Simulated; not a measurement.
Input and command of a calculation (plane waves; scalar-relativistic PAW potentials unless the input names others):

```yaml
crystal:
  lattice:
    - [4.131, 0.0, 0.0]
    - [0.0, 4.131, 0.0]
    - [0.0, 0.0, 4.131]
  atoms:
    - { symbol: K, position: [0.0, 0.0, 0.0] }
    - { symbol: V, position: [0.5, 0.5, 0.5], spin: 2.46 }
    - { symbol: F, position: [0.5, 0.5, 0.0] }
    - { symbol: F, position: [0.0, 0.5, 0.5] }
    - { symbol: F, position: [0.5, 0.0, 0.5] }
basis:
  ecutwfc: 420
kpoints:
  mp_grid: { grid: [8, 8, 8] }
hamiltonian:
  xc: pbe
scf:
  occupations: { method: gaussian, width: 0.02 }
  convergence: { dr2_threshold: 1.0e-14 }
  max_iter: 75
output:
  forces: true
  eigenvalues: true
  stress: true
magnetization:
  spin_polarized: true
```

```bash
dft run input.yaml --threads 1 --pin off --max-ram 2560MiB --backend cpu --events-out ev --progress --plain --runs-dir out
```

Abridged log:
```
Pseudopotentials: kind: paw
Pseudopotential: K, paw, valence charge 9, recommended cutoff 420 eV (normal)
Pseudopotential: V, paw, valence charge 13, recommended cutoff 420 eV (normal)
Pseudopotential: F, paw, valence charge 7, recommended cutoff 420 eV (normal)
Functional definition: PBE
Crystal: 5 atoms, lattice volume = 70.496 Å³
Basis set: ecut = 420 eV, 1357 PW (Γ), exchange–correlation on 60×60×60 points (8 copies of the dense FFT grid, shifted against one another)
Bands: 28, of which v1, the nominal top of the filled ones, is band 22 counted from 1 (21 counted from 0)
Symmetry: 48 space group operations
Space group: Pm-3m (ITA 221), of the structure as read, at distance tolerance 4.1e-5 Å
Magnetic group: BNS 221.92 (UNI 1594), of the structure as read, at distance tolerance 4.1e-5 Å
k-points: 35 of 512
Initial density: superposition of atomic densities (chi_scale 0.1, normalization cell, long waves kept (reshape's long-wave potential 0.00 eV rms))
Starting moments: Σ|m| = 2.46 μB on 1 of 5 sites
Initial wavefunctions: pseudopotential atomic-orbital guess
Functional: x = pbe(κ = 0.804, μ = 0.21951497), c = pbe(β = 0.06672455)
SCF iter   1: F=—  HF=-6885.090479 eV  |F-HF|=—  |Δ(HF+E_count)|=         —  Δρ=1.33e-1 (↑1.33e-1 ↓8.73e-2) dr2=2.85e1  dr2_m=1.00e0  M=3.000 μB ∫|m|=3.149 μB  β_m=0.30  ethr=3.10e-3  ⟨swp⟩=6.1  Hψ=8047  notcnv=0
Mixer restart at iter 1: flushing history
spin=Collinear: Kerker preconditioning applied to the charge; magnetization (m = ρ↑ − ρ↓) channel mixes plain (no charge-response kernel on spin).
SCF iter   2: F=—  HF=-6881.609864 eV  |F-HF|=—  |Δ(HF+E_count)|=    3.48e0  Δρ=6.24e-2 (↑6.24e-2 ↓3.25e-2) dr2=6.39e0  dr2_m=3.47e-1  M=3.000 μB ∫|m|=3.080 μB  β_m=0.41  ethr=3.10e-3  ⟨swp⟩=3.0  Hψ=4609  notcnv=0  defer=126
spin=Collinear: Resta preconditioning applied to the charge; magnetization (m = ρ↑ − ρ↓) channel mixes plain (no charge-response kernel on spin).
SCF iter   3: F=—  HF=-6880.339339 eV  |F-HF|=—  |Δ(HF+E_count)|=    1.27e0  Δρ=2.08e-2 (↑2.08e-2 ↓1.30e-2) dr2=8.66e-1  dr2_m=3.62e-2  M=3.000 μB ∫|m|=3.050 μB  β_m=0.62  ethr=3.10e-3  ⟨swp⟩=3.0  Hψ=4432  notcnv=0  defer=140
SCF iter   4: F=—  HF=-6880.058402 eV  |F-HF|=—  |Δ(HF+E_count)|=   2.81e-1  Δρ=9.09e-3 (↑9.09e-3 ↓5.84e-3) dr2=8.37e-2  dr2_m=5.64e-3  M=3.000 μB ∫|m|=3.043 μB  β_m=0.77  ethr=2.01e-3  ⟨swp⟩=2.8  Hψ=4153  notcnv=0  defer=128
SCF iter   5: F=—  HF=-6880.077178 eV  |F-HF|=—  |Δ(HF+E_count)|=   1.88e-2  Δρ=1.48e-3 (↑1.48e-3 ↓1.36e-3) dr2=5.08e-3  dr2_m=3.00e-5  M=3.000 μB ∫|m|=3.044 μB  β_m=0.87  ethr=1.95e-4  ⟨swp⟩=2.8  Hψ=3514  notcnv=0  defer=128
SCF iter   6: F=—  HF=-6880.079231 eV  |F-HF|=—  |Δ(HF+E_count)|=   2.05e-3  Δρ=8.81e-4 (↑8.81e-4 ↓3.74e-4) dr2=5.83e-4  dr2_m=8.81e-5  M=3.000 μB ∫|m|=3.044 μB  β_m=0.87  ethr=1.18e-5  ⟨swp⟩=2.7  Hψ=3906  notcnv=0  defer=128
SCF iter   7: F=—  HF=-6880.079372 eV  |F-HF|=—  |Δ(HF+E_count)|=   1.41e-4  Δρ=1.25e-4 (↑1.20e-4 ↓1.25e-4) dr2=2.21e-5  dr2_m=2.51e-7  M=3.000 μB ∫|m|=3.044 μB  β_m=0.94  ethr=1.36e-6  ⟨swp⟩=2.0  Hψ=3787  notcnv=0  defer=128
SCF iter   8: F=—  HF=-6880.078350 eV  |F-HF|=—  |Δ(HF+E_count)|=   1.02e-3  Δρ=3.94e-5 (↑3.51e-5 ↓3.94e-5) dr2=1.71e-6  dr2_m=6.41e-8  M=3.000 μB ∫|m|=3.044 μB  β_m=0.97  ethr=5.14e-8  ⟨swp⟩=2.0  Hψ=3679  notcnv=0  defer=128
   ...
SCF iter  17: F=—  HF=-6880.078354 eV  |F-HF|=—  |Δ(HF+E_count)|=  5.46e-12  Δρ=1.71e-7 (↑1.58e-7 ↓1.71e-7) dr2=1.63e-11  dr2_m=3.18e-12  M=3.000 μB ∫|m|=3.044 μB  β_m=0.69  ethr=4.30e-14 (applied; sched 1.00e-12)  ⟨swp⟩=1.0  Hψ=1960  notcnv=0  defer=128
SCF iter  18: F=—  HF=-6880.078354 eV  |F-HF|=—  |Δ(HF+E_count)|=  1.36e-11  Δρ=1.40e-7 (↑1.29e-7 ↓1.40e-7) dr2=1.09e-11  dr2_m=2.15e-12  M=3.000 μB ∫|m|=3.044 μB  β_m=0.52  ethr=3.80e-14 (applied; sched 1.00e-12)  ⟨swp⟩=1.0  Hψ=1960  notcnv=0  defer=128
SCF iter  19: F=—  HF=-6880.078354 eV  |F-HF|=—  |Δ(HF+E_count)|=  1.73e-11  Δρ=5.86e-8 (↑5.30e-8 ↓5.86e-8) dr2=1.83e-12  dr2_m=3.90e-13  M=3.000 μB ∫|m|=3.044 μB  β_m=0.76  ethr=2.53e-14 (applied; sched 1.00e-12)  ⟨swp⟩=2.3  Hψ=3256  notcnv=0  defer=128
SCF iter  20: F=—  HF=-6880.078354 eV  |F-HF|=—  |Δ(HF+E_count)|=  3.64e-12  Δρ=2.15e-8 (↑1.96e-8 ↓2.15e-8) dr2=2.48e-13  dr2_m=5.51e-14  M=3.000 μB ∫|m|=3.044 μB  β_m=0.88  ethr=4.27e-15 (applied; sched 1.00e-12)  ⟨swp⟩=2.5  Hψ=3445  notcnv=0  defer=128
SCF iter  21: F=—  HF=-6880.078354 eV  |F-HF|=—  |Δ(HF+E_count)|=  3.64e-12  Δρ=2.82e-8 (↑2.65e-8 ↓2.82e-8) dr2=4.60e-13  dr2_m=8.69e-14  M=3.000 μB ∫|m|=3.044 μB  β_m=0.94  ethr=5.77e-16 (applied; sched 1.00e-12)  ⟨swp⟩=2.0  Hψ=3465  notcnv=0  defer=128
SCF iter  22: F=—  HF=-6880.078354 eV  |F-HF|=—  |Δ(HF+E_count)|=  9.09e-13  Δρ=5.49e-9 (↑4.95e-9 ↓5.49e-9) dr2=1.64e-14  dr2_m=3.03e-15  M=3.000 μB ∫|m|=3.044 μB  β_m=0.66  ethr=1.07e-15 (applied; sched 1.00e-12)  ⟨swp⟩=2.0  Hψ=3352  notcnv=0  defer=128
SCF iter  23: F=—  HF=-6880.078354 eV  |F-HF|=—  |Δ(HF+E_count)|=  1.82e-12  Δρ=1.27e-9 (↑1.18e-9 ↓1.27e-9) dr2=9.30e-16  dr2_m=1.67e-16  M=3.000 μB ∫|m|=3.044 μB  β_m=0.75  ethr=3.82e-17 (applied; sched 1.00e-12)  ⟨swp⟩=2.0  Hψ=3351  notcnv=0  defer=128
SCF iter  24: F=-6880.078354 eV  HF=-6880.078354 eV  |F-HF|=9.09e-13  |Δ(HF+E_count)|=  9.09e-13  Δρ=1.47e-10 (↑1.42e-10 ↓1.47e-10) dr2=1.51e-17  dr2_m=2.08e-18  M=3.000 μB ∫|m|=3.044 μB  ethr=1.00e-12  ⟨swp⟩=7.9  Hψ=6602  notcnv=0
SCF 1 converged in 24 iterations: F = -6880.078354 eV  dr2 = 1.51e-17
SCF converged after 24 iterations
Magnetization: 3.0000 μB (23.0000 up, 20.0000 down)
Absolute magnetization: 3.0466 μB (∫|ρ↑−ρ↓|, with the PAW one-centre terms)
Spin contamination: 0.0036 ħ² per cell (⟨S²⟩ above its minimum at these occupations)
Per-site moments (μB) at R_I (Å): [(0.00490478, 1.20493647), (2.20897456, 0.85201875), (0.03328852, 0.85201875), (0.03328852, 0.85201875), (0.03328852, 0.85201875)]
Free energy (F): -6880.078354 eV
Harris-Foulkes:  -6880.078354 eV  (|F-HF|=9.09e-13)
Internal energy: -6880.078354 eV  (E = F + TS)
E sigma→0 (E₀):  -6880.078354 eV
Fermi energy:    9.539551 eV
--- Forces (eV/Å), atoms counted from 1 ---
  atom   1  K      0.00000000     0.00000000     0.00000000
  atom   2  V      0.00000000     0.00000000     0.00000000
  atom   3  F      0.00000000     0.00000000     0.00000000
  atom   4  F      0.00000000     0.00000000     0.00000000
  atom   5  F      0.00000000     0.00000000     0.00000000
--- Stress (GPa, compression-positive) ---
        2.761772       0.000000       0.000000
        0.000000       2.761772       0.000000
        0.000000       0.000000       2.761772
  P = ⅓ Tr σ = 2.7618 GPa (27.618 kbar)
```

One setting here is needlessly strict: a threshold far tighter than needed (scf.convergence.dr2_threshold: not typed → 1e-14). It leaves the result as it was and can only cost iterations: the run converged in 24 SCF iterations (reference: 10) with an energy at zero smearing within 0.01 meV/atom of the reference's, pressure 2.76 GPa, largest force 0.000 eV/Å, gap on the mesh 0.81 eV. A reference run from the same start on usual settings converged with pressure 2.76 GPa, largest force 0.000 eV/Å, gap on the mesh 0.81 eV.

Run times: of two timed runs behind this (inputs of 5 atoms), the shorter took 19 s of wall time and the longer 29 s, on one thread (processor not recorded). Of these: PBE single point, 19 s. The program was a development build.
